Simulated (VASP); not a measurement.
Wanted: the native input for a VASP 6.6.1 run.

```
Task                   : relaxation of cell and atoms
Functional             : PBEsol
Potentials or basis    : VASP PAW PBE potentials, release 64 (Cu, O)
Cutoff                 : 600 eV
k mesh                 : 11 × 11 × 11
Occupations            : fermi-dirac, width 0.05 eV
Spin                   : no spin polarisation
Target pressure        : 2 GPa
Further INCAR settings : ALGO = Fast; EDIFF = 1e-07; IBRION = 2; EDIFFG = -0.01; NSW = 40; ISIF = 3
Target pressure        : 2 GPa
```

The structure of CuO lies in POSCAR:

```
CuO
1.0
    0.0000000000      2.1165600000      2.1165600000
    2.1165600000      0.0000000000      2.1165600000
    2.1165600000      2.1165600000      0.0000000000
Cu O
1 1
Direct
    0.0294977200      0.0281008700      0.9080259900
    0.4705022800      0.4718991300      0.5919740100
```

The cell comes from a database or a generator and needn't be the stable form of this composition.

The cell isn't the ideal one: pressure_gpa = 2; atom 2 moved 0.45 Å.

The input as run:

INCAR

```
SYSTEM = CuO
ALGO = Fast ; EDIFF = 1E-7
EDIFFG = -0.01 ; ENCUT = 600
GGA = PS ; IBRION = 2
ISIF = 3 ; ISMEAR = -1
LASPH = .TRUE. ; LCHARG = .FALSE.
LREAL = .FALSE. ; LWAVE = .FALSE.
NELM = 80 ; NSW = 40
PREC = Accurate ; PSTRESS = 20
SIGMA = 0.05
```

KPOINTS

```
k-points
0
G
  11 11 11
  0 0 0
```

Potentials or basis: VASP PAW PBE potentials, release 64 (Cu, O).

The run is started by

```bash
$ cat potpaw_PBE.64/Cu/POTCAR potpaw_PBE.64/O/POTCAR > POTCAR
$ mpirun -np 1 vasp_std > vasp.out
```

It gave:

* Relaxed volume: 9.03 Å³/atom
* Relaxed cell: a = 2.941 Å, b = 2.945 Å, c = 2.945 Å, α = 59.92°, β = 60.03°, γ = 60.14°
* Space group after relaxing (to 0.05 Å): Fm-3m (No. 225)
* Energy change on relaxing (the enthalpy is what falls): -199.5 meV/atom
* Ionic steps: 17
* Pressure after relaxing: 2.0 GPa
* Largest force after relaxing: 0.007 eV/Å
* Band gap on the k mesh: none (metal or under the smearing width)

Caveat: the cell is relaxed towards a set pressure, so the enthalpy falls and the energy may rise; the PAW data sets were made with another functional, which shifts forces and pressure a little; an odd number of electrons without spin polarisation forces a metal; a magnetic or distorted state may lie lower; the run has no spin polarisation; semilocal functionals often make such compounds metallic where correlation or magnetic order opens a gap, which also shifts bond lengths.

Run time: 11 min on 1 thread of Intel(R) Xeon(R) 6975P-C (Granite Rapids), on a shared host, peak memory 0.38 GiB.
